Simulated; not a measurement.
# Te2Pd (Merenskyite) (P-3m1): notebook

One crystal, Te2Pd (Merenskyite), is run at these levels: PBE; tasks: single point.

Everything below comes from runs of the program. Logs are shortened: lines on timing, memory, paths and dates and some standing lists are left out, and cuts for length are marked.

## 1. The structure

The structure is trigonal, space group P-3m1 (No. 164). The conventional cell has a = 4.037 Å, b = 4.037 Å, c = 5.126 Å, α = 90.00°, β = 90.00°, γ = 120.00°. Te (site symmetry 3m) is surrounded by 3 Pd at 2.66 Å. Pd (site symmetry -3m) is surrounded by 6 Te at 2.66 Å.

## 2. Single point, PBE, 22.66 Å³/atom (volume scaled by 0.94)

input.yaml

```yaml
crystal:
  lattice:
    - [3.9540993278, 0.0, 0.0]
    - [-1.9770496639, 3.424350467, 0.0]
    - [0.0, 0.0, 5.0215543105]
  atoms:
    - { symbol: Te, position: [0.6666666667, 0.3333333333, 0.75] }
    - { symbol: Te, position: [0.3333333333, 0.6666666667, 0.25] }
    - { symbol: Pd, position: [0.0, 0.0, 0.0] }
kpoints:
  mp_grid: { grid: [8, 8, 5] }
scf:
  occupations: { method: fermi_dirac, width: 0.05 }
hamiltonian:
  xc: pbe
  pseudopotentials: { kind: all_electron, lapw: { basis_error: 0.001 } }
output:
  forces: true
  stress: true
  eigenvalues: true
```

Potentials or basis: all-electron LAPW, scalar-relativistic.

Started as:

```console
$ dft run input.yaml --threads 2 --pin off --max-ram 6144MiB --backend cpu --events-out ev --progress --plain --runs-dir out
```

Standard output:

```text
Warning: RAYON_NUM_THREADS=2 ignored (pool sized by the plan → 2); use --threads N
LAPW: plane waves up to 8.884 Å⁻¹, error target 1.0e-3 eV per atom; small_component_spin mean_spin; Pd in spheres of 1.303 Å, 28 of its electrons in bands, Dirac shells []; Te in spheres of 1.302 Å, 24 of its electrons in bands, Dirac shells [] (how accurate: hamiltonian.pseudopotentials.lapw.basis_error, Limitations)
Engine: dft, x86_64-unknown-linux-gnu
Pseudopotentials: kind: all_electron
Pseudopotential: Te, LAPW, valence charge 24, lapw/all_electron/scalar/gaussian/Te, Koelling and Harmon's equation, gaussian nucleus
Pseudopotential: Pd, LAPW, valence charge 28, lapw/all_electron/scalar/gaussian/Pd, Koelling and Harmon's equation, gaussian nucleus
Functional definition: PBE
  parameter kappa = 0.804
  parameter beta = 0.06672455060314922
  exchange = pbe_x(kappa = kappa, mu = beta*pi^2/3)
  correlation = pbe_c(beta = beta)
Crystal: 3 atoms, lattice volume = 67.993 Å³
Basis set: ecut = 300.69704200400065 eV, 807 PW (Γ), exchange–correlation at level 2
Bands: 46, of which v1, the nominal top of the filled ones, is band 38 counted from 1 (37 counted from 0)
Symmetry: 12 space group operations
Space group: P-3m1 (ITA 164), of the structure as read, at distance tolerance 4.1e-5 Å
k-points: 40 of 320
Non-local potential: Te, projectors of the file, none
Non-local potential: Pd, projectors of the file, none
Initial density: superposition of atomic densities (chi_scale 0.1, normalization cell, long waves kept (reshape's long-wave potential 0.00 eV rms))
Initial wavefunctions: plane waves of lowest kinetic energy (no species holds an atomic orbital)
Functional: x = pbe(κ = 0.804, μ = 0.2195149727645171), c = pbe(β = 0.06672455060314922)
iter 1 solved again at ethr=8.98e-3 eV; its pass at ethr=1.00e-1 eV (dr2=6.82e0 eV) is discarded
SCF iter   1: F=—  HF=-507078.795010 eV  |F-HF|=—  |Δ(HF+E_count)|=         —  Δρ=7.19e-2  dr2=6.83e0  ethr=8.98e-3  ⟨swp⟩=2.0  Hψ=11862  notcnv=0
preconditioner: auto → LDOS  [metal: Δε(μ)=0.098 eV  Ē_g=10.630 eV  σ=0.050 eV  W_gap=0.40  n_scr=22 (ndim 8)  ℏωp=21.1 eV  f_vac=0.036  D(μ)=0.68/eV (n_scr^D=2)  β→1.0]
SCF iter   2: F=—  HF=-507079.144236 eV  |F-HF|=—  |Δ(HF+E_count)|=   3.49e-1  Δρ=4.70e-2  dr2=3.04e0  ethr=8.98e-3  ⟨swp⟩=3.0  Hψ=5388  notcnv=0
iter 3 solved again at ethr=1.65e-4 eV; its pass at ethr=4.01e-3 eV (dr2=1.26e-1 eV) is discarded
SCF iter   3: F=—  HF=-507076.031291 eV  |F-HF|=—  |Δ(HF+E_count)|=    3.11e0  Δρ=8.81e-3  dr2=1.26e-1  ethr=1.65e-4  ⟨swp⟩=2.0  Hψ=9025  notcnv=0
SCF iter   4: F=—  HF=-507075.993904 eV  |F-HF|=—  |Δ(HF+E_count)|=         —  Δρ=4.07e-3  dr2=2.54e-2  ethr=1.65e-4  ⟨swp⟩=2.0  Hψ=5409  notcnv=0
the basis was enlarged: its passes take 447.8 KiB over the memory plan, 2 of 2 planned eigensolver slots
SCF iter   5: F=—  HF=-507075.988545 eV  |F-HF|=—  |Δ(HF+E_count)|=   5.36e-3  Δρ=1.58e-3  dr2=3.52e-3  ethr=3.34e-5  ⟨swp⟩=2.0  Hψ=5255  notcnv=0
SCF iter   6: F=—  HF=-507075.987484 eV  |F-HF|=—  |Δ(HF+E_count)|=   1.06e-3  Δρ=7.36e-4  dr2=8.21e-4  ethr=4.63e-6  ⟨swp⟩=2.0  Hψ=5132  notcnv=0
SCF iter   7: F=—  HF=-507075.987222 eV  |F-HF|=—  |Δ(HF+E_count)|=   2.62e-4  Δρ=1.78e-4  dr2=4.84e-5  ethr=1.08e-6  ⟨swp⟩=2.0  Hψ=5131  notcnv=0
SCF iter   8: F=—  HF=-507075.987205 eV  |F-HF|=—  |Δ(HF+E_count)|=   1.76e-5  Δρ=1.57e-5  dr2=5.57e-7  ethr=6.37e-8  ⟨swp⟩=2.0  Hψ=5131  notcnv=0
SCF iter   9: F=—  HF=-507075.987205 eV  |F-HF|=—  |Δ(HF+E_count)|=   6.68e-8  Δρ=1.08e-5  dr2=1.66e-7  ethr=7.33e-10  ⟨swp⟩=2.4  Hψ=5149  notcnv=0
SCF iter  10: F=-507075.987205 eV  HF=-507075.987205 eV  |F-HF|=4.66e-9  |Δ(HF+E_count)|=   3.72e-8  Δρ=2.36e-6  dr2=5.89e-9  ethr=2.19e-10  ⟨swp⟩=2.0  Hψ=5131  notcnv=0
SCF 1 converged in 10 iterations: F = -507075.987205 eV  dr2 = 5.89e-9
SCF converged after 10 iterations
Free energy (F): -507075.987205 eV
Harris-Foulkes:  -507075.987205 eV  (|F-HF|=4.66e-9)
Internal energy: -507075.971976 eV  (E = F + TS)
E sigma→0 (E₀):  -507075.979590 eV
Entropy (-TS):   -0.015229 eV (-5.076 meV/atom)
Fermi energy:    16.811895 eV
--- Per-component energies (eV) ---
  E_band       = -5296.157417
  E_kinetic    = 533825.075613
  E_xc         = -13509.352469
  E_electrostatic = -1027391.695120  (all electrons and nuclei)
  E_smearing   = -0.015229  (= −TS)
  E_closure    = 0.000000  (closes the sum)
  E_atoms      = -507065.433659  (free atoms, spherical and without spin; not in F)
  Σ components = -507075.987205   (vs F -507075.987205, Δ=0.00e0)
  Basis errors (estimates in eV, not in F): energy 4.2e-4 per atom: plane waves 3.8e-4 (2.1e-4 summed), levels above the bands 2.5e-69, relativity 5.2e-8, radial functions 4.0e-5, core shells 2.9e-7; eigenvalues (radial functions only) 1.3e-6; not estimated: angular momenta, meshes, grids; target (lapw.basis_error) 1.0e-3; muffin-tin radii Pd 1.303 Å, Te 1.302 Å
--- Forces (eV/Å), atoms counted from 1 ---
  atom   1  Te    -0.00000000     0.00000000    -1.62813952
  atom   2  Te     0.00000000    -0.00000000     1.62813952
  atom   3  Pd    -0.00000000    -0.00000000     0.00000000
  max |Σ_I F_I| component: 2.22e-16 eV/Å
--- Stress (GPa, compression-positive) ---
       16.043115      -0.000000       0.000000
        0.000000      16.043115      -0.000000
        0.000000       0.000000      12.338538
  P = ⅓ Tr σ = 14.8083 GPa (148.083 kbar)
--- Band table (eV; the first three rows and the last of 40) ---
  k-point 0: bands = ["-309.1490", "-309.1490", "-309.1025", "-309.1025", "-309.0894", "-143.3538", "-143.3538", "-93.4130", "-93.4125", "-93.3878", "-93.3878", "-93.3877", "-93.3877", "-68.9190", "-34.7140", "-34.7140", "-34.5834", "-20.7623", "-20.7623", "-20.7514", "-20.7445", "-20.7306", "-20.7306", "-20.7266", "-20.7266", "-20.7215", "-20.7215", "2.5238", "6.3694", "10.0087", "10.8362", "10.8362", "12.7281", "12.7281", "14.1483", "16.5679", "16.5679", "17.6692", "17.6692", "18.6485", "19.6788", "22.4432", "23.0901", "23.0901", "26.4600", "26.5741"]
  k-point 1: bands = ["-309.1490", "-309.1490", "-309.1025", "-309.1025", "-309.0894", "-143.3538", "-143.3538", "-93.4129", "-93.4126", "-93.3878", "-93.3878", "-93.3877", "-93.3877", "-68.9190", "-34.7140", "-34.7140", "-34.5834", "-20.7599", "-20.7599", "-20.7507", "-20.7451", "-20.7356", "-20.7356", "-20.7266", "-20.7266", "-20.7189", "-20.7189", "2.7232", "5.6827", "10.8117", "10.8667", "10.8667", "12.7156", "12.7156", "14.2375", "16.2611", "16.2611", "17.8588", "18.0958", "18.0958", "19.9612", "22.7358", "22.7358", "22.8580", "25.4983", "25.4983"]
  k-point 2: bands = ["-309.1490", "-309.1490", "-309.1025", "-309.1025", "-309.0894", "-143.3538", "-143.3538", "-93.4128", "-93.4127", "-93.3878", "-93.3878", "-93.3877", "-93.3877", "-68.9190", "-34.7140", "-34.7140", "-34.5834", "-20.7534", "-20.7534", "-20.7489", "-20.7467", "-20.7445", "-20.7445", "-20.7267", "-20.7267", "-20.7165", "-20.7165", "3.2496", "4.6051", "10.9174", "10.9174", "11.9777", "12.6974", "12.6974", "14.6153", "15.9223", "15.9223", "16.3707", "18.6935", "18.6935", "20.9591", "22.2122", "22.2122", "23.1666", "24.5256", "24.5256"]
  k-point 39: bands = ["-309.1490", "-309.1490", "-309.1025", "-309.1025", "-309.0894", "-143.3538", "-143.3538", "-93.4127", "-93.4127", "-93.3878", "-93.3878", "-93.3878", "-93.3877", "-68.9189", "-34.7172", "-34.7162", "-34.5831", "-20.7560", "-20.7555", "-20.7534", "-20.7417", "-20.7372", "-20.7368", "-20.7241", "-20.7222", "-20.7220", "-20.7178", "4.9280", "5.0624", "10.2587", "10.5757", "11.5924", "12.2518", "12.6394", "12.9280", "13.1364", "13.8096", "14.1551", "18.7042", "19.2956", "23.2281", "23.4148", "24.5504", "24.8924", "25.4427", "26.0270"]
```

Wall time 47 s (2 threads of AMD EPYC (Zen 3), shared host); peak memory 0.55 GiB.

What came out:

```yaml
Free_energy: -507075.9872 eV
Pressure: 14.8 GPa
Largest_force: 1.628 eV/Å
Band_gap_on_the_k_mesh: none (metal or under the smearing width)
```

Caveat: the cell's inner coordinates are idealised or old, which leaves forces on the atoms.

## 3. Single point, PBE, 23.15 Å³/atom (volume scaled by 0.96)

input.yaml, as its differences from that of step 2:

```diff
@@ -2,5 +2,5 @@
   lattice:
-    - [3.9540993278, 0.0, 0.0]
-    - [-1.9770496639, 3.424350467, 0.0]
-    - [0.0, 0.0, 5.0215543105]
+    - [3.9819460152, 0.0, 0.0]
+    - [-1.9909730076, 3.4484664057, 0.0]
+    - [0.0, 0.0, 5.0569185342]
   atoms:
```

Potentials or basis: all-electron LAPW, scalar-relativistic.

Started as:

```console
$ dft run input.yaml --threads 2 --pin off --max-ram 6144MiB --backend cpu --events-out ev --progress --plain --runs-dir out
```

Run time: 48 s. Hardware: 2 threads of AMD EPYC (Zen 3), shared host; peak memory 0.55 GiB.

Results (log left out):

| Item | Value |
| --- | --- |
| Free energy | -507076.1073 eV |
| Pressure | 11.9 GPa |
| Largest force | 1.378 eV/Å |
| Band gap on the k mesh | none (metal or under the smearing width) |

Caveat: the cell's inner coordinates are idealised or old, which leaves forces on the atoms.

## 4. Single point, PBE, 23.63 Å³/atom (volume scaled by 0.98)

input.yaml, as its differences from that of step 3:

```diff
@@ -2,5 +2,5 @@
   lattice:
-    - [3.9819460152, 0.0, 0.0]
-    - [-1.9909730076, 3.4484664057, 0.0]
-    - [0.0, 0.0, 5.0569185342]
+    - [4.0094085797, 0.0, 0.0]
+    - [-2.0047042898, 3.4722496842, 0.0]
+    - [0.0, 0.0, 5.0917949365]
   atoms:
```

Started as:

```console
$ dft run input.yaml --threads 2 --pin off --max-ram 6144MiB --backend cpu --events-out ev --progress --plain --runs-dir out
```

Run time: 46 s. Hardware: 2 threads of AMD EPYC (Zen 3), shared host; peak memory 0.55 GiB.

It converged, with:

* Free energy: -507076.2023 eV
* Pressure: 9.2 GPa
* Largest force: 1.151 eV/Å
* Band gap on the k mesh: none (metal or under the smearing width)

Caveat: the cell's inner coordinates are idealised or old, which leaves forces on the atoms.

## 5. Single point, PBE, 24.11 Å³/atom

input.yaml, as its differences from that of step 4:

```diff
@@ -2,5 +2,5 @@
   lattice:
-    - [4.0094085797, 0.0, 0.0]
-    - [-2.0047042898, 3.4722496842, 0.0]
-    - [0.0, 0.0, 5.0917949365]
+    - [4.0365, 0.0, 0.0]
+    - [-2.01825, 3.4957115424, 0.0]
+    - [0.0, 0.0, 5.1262]
   atoms:
```

Started as:

```console
$ dft run input.yaml --threads 2 --pin off --max-ram 6144MiB --backend cpu --events-out ev --progress --plain --runs-dir out
```

It took 40 s on 2 threads of AMD EPYC (Zen 3), shared host; peak memory 0.56 GiB.

It converged, with:

```yaml
Free_energy: -507076.2748 eV
Pressure: 6.9 GPa
Largest_force: 0.942 eV/Å
Band_gap_on_the_k_mesh: none (metal or under the smearing width)
```

Caveat: the cell's inner coordinates are idealised or old, which leaves forces on the atoms.

## 6. Single point, PBE, 24.59 Å³/atom (volume scaled by 1.02)

input.yaml, as its differences from that of step 5:

```diff
@@ -2,5 +2,5 @@
   lattice:
-    - [4.0365, 0.0, 0.0]
-    - [-2.01825, 3.4957115424, 0.0]
-    - [0.0, 0.0, 5.1262]
+    - [4.0632325671, 0.0, 0.0]
+    - [-2.0316162836, 3.5188626247, 0.0]
+    - [0.0, 0.0, 5.1601493337]
   atoms:
```

Potentials or basis: all-electron LAPW, scalar-relativistic.

Started as:

```console
$ dft run input.yaml --threads 2 --pin off --max-ram 6144MiB --backend cpu --events-out ev --progress --plain --runs-dir out
```

Run time: 41 s. Hardware: 2 threads of AMD EPYC (Zen 3), shared host; peak memory 0.55 GiB.

It converged, with:

| Quantity | Value |
| --- | --- |
| Free energy | -507076.3273 eV |
| Pressure | 4.8 GPa |
| Largest force | 0.751 eV/Å |
| Band gap on the k mesh | none (metal or under the smearing width) |

Caveat: the cell's inner coordinates are idealised or old, which leaves forces on the atoms.

## 7. Single point, PBE, 25.08 Å³/atom (volume scaled by 1.04)

input.yaml, as its differences from that of step 6:

```diff
@@ -2,5 +2,5 @@
   lattice:
-    - [4.0632325671, 0.0, 0.0]
-    - [-2.0316162836, 3.5188626247, 0.0]
-    - [0.0, 0.0, 5.1601493337]
+    - [4.0896179335, 0.0, 0.0]
+    - [-2.0448089668, 3.5417130222, 0.0]
+    - [0.0, 0.0, 5.1936577359]
   atoms:
```

Started as:

```console
$ dft run input.yaml --threads 2 --pin off --max-ram 6144MiB --backend cpu --events-out ev --progress --plain --runs-dir out
```

Run time: 41 s. Hardware: 2 threads of AMD EPYC (Zen 3), shared host; peak memory 0.55 GiB.

It converged, with:

```yaml
Free_energy: -507076.3617 eV
Pressure: 2.9 GPa
Largest_force: 0.576 eV/Å
Band_gap_on_the_k_mesh: none (metal or under the smearing width)
```

Caveat: the cell's inner coordinates are idealised or old, which leaves forces on the atoms.

## 8. Single point, PBE, 25.56 Å³/atom (volume scaled by 1.06)

input.yaml, as its differences from that of step 7:

```diff
@@ -2,5 +2,5 @@
   lattice:
-    - [4.0896179335, 0.0, 0.0]
-    - [-2.0448089668, 3.5417130222, 0.0]
-    - [0.0, 0.0, 5.1936577359]
+    - [4.1156671577, 0.0, 0.0]
+    - [-2.0578335789, 3.5642723121, 0.0]
+    - [0.0, 0.0, 5.2267392503]
   atoms:
```

Started as:

```console
$ dft run input.yaml --threads 2 --pin off --max-ram 6144MiB --backend cpu --events-out ev --progress --plain --runs-dir out
```

Wall time 43 s (2 threads of AMD EPYC (Zen 3), shared host); peak memory 0.55 GiB.

Results (log left out):

```yaml
Free_energy: -507076.3801 eV
Pressure: 1.2 GPa
Largest_force: 0.416 eV/Å
Band_gap_on_the_k_mesh: none (metal or under the smearing width)
```

Caveat: the cell's inner coordinates are idealised or old, which leaves forces on the atoms.

## 9. The reference run

An earlier run on the cell as given: functional PBE; potentials or basis all-electron LAPW, scalar-relativistic; cutoff 286 eV (chosen from the basis error); basis error allowed 0.001 eV/atom; k mesh 8 × 8 × 5; occupations fermi-dirac, width 0.05 eV; no spin polarisation.

- Pressure: 6.9 GPa
- Largest force: 0.942 eV/Å
- Band gap on the k mesh: none (metal or under the smearing width)
- Loewdin charges: Te -0.25; Pd +0.80 e
